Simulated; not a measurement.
All numbers below come from DFT PBE, scalar-relativistic, plane waves, PAW. Settings: cutoff 420 eV, Γ-centred meshes spaced at most about 0.3 Å⁻¹ (2π included), Gaussian smearing. No spin polarisation.

All energies are static (0 K, no zero-point motion).

Compare these two cells of YAl2N3, each relaxed at this level.

A.

```
Y Al N
1.0
     5.09117   -2.89000    0.00000
     5.09117    2.89000    0.00000
     0.00000    0.00000    5.15408
Y Al N
2 4 6
Cartesian
  5.0912 1.1113 4.9730
  5.0912 -1.1113 2.3959
  1.7847 0.9553 5.1008
  8.3976 0.9553 5.1008
  8.3976 -0.9553 2.5237
  1.7847 -0.9553 2.5237
  1.9666 0.8007 1.8317
  8.2157 0.8007 1.8317
  8.2157 -0.8007 4.4088
  1.9666 -0.8007 4.4088
  5.0912 1.2080 2.2319
  5.0912 -1.2080 4.8089
```

B.

```
Y Al N
1.0
     1.65631   -8.73778    0.00000
     1.65631    8.73778    0.00000
     0.00000    0.00000    5.26875
Y Al N
2 4 6
Cartesian
  1.6563 2.0649 5.1118
  1.6563 -2.0649 2.4774
  1.6563 3.7891 2.4064
  1.6563 7.7933 5.2481
  1.6563 -3.7891 5.0408
  1.6563 -7.7933 2.6137
  1.6563 -4.2919 1.5966
  1.6563 -7.9539 4.5100
  1.6563 -1.8957 4.8365
  1.6563 1.8957 2.2021
  1.6563 4.2919 4.2310
  1.6563 7.9539 1.8756
```

Task: Which is lower in energy, and by how much?

Result: A is lower, by 71 meV/atom. A has Y and Al ordered on wurtzite sites, space group Cmc2_1 (No. 36), 12.6 Å³/atom and a gap of 2.29 eV on its mesh; B has Y and Al ordered on wurtzite sites, space group Cmc2_1 (No. 36), 12.7 Å³/atom and a gap of 2.69 eV. Counting N atoms around Al and Y (those within 1.25 times the shortest such distance or 1.15 times the sum of covalent radii; a plus sign parts nearer from farther groups), A and B both have Y 4+1, Al 4. Origin: A, reached from a Materials Project cell; B, invented, then shaken at random and relaxed again.

Kohn–Sham gaps at this level usually fall short of measured ones. Cells relaxed within their symmetry can be saddle points.
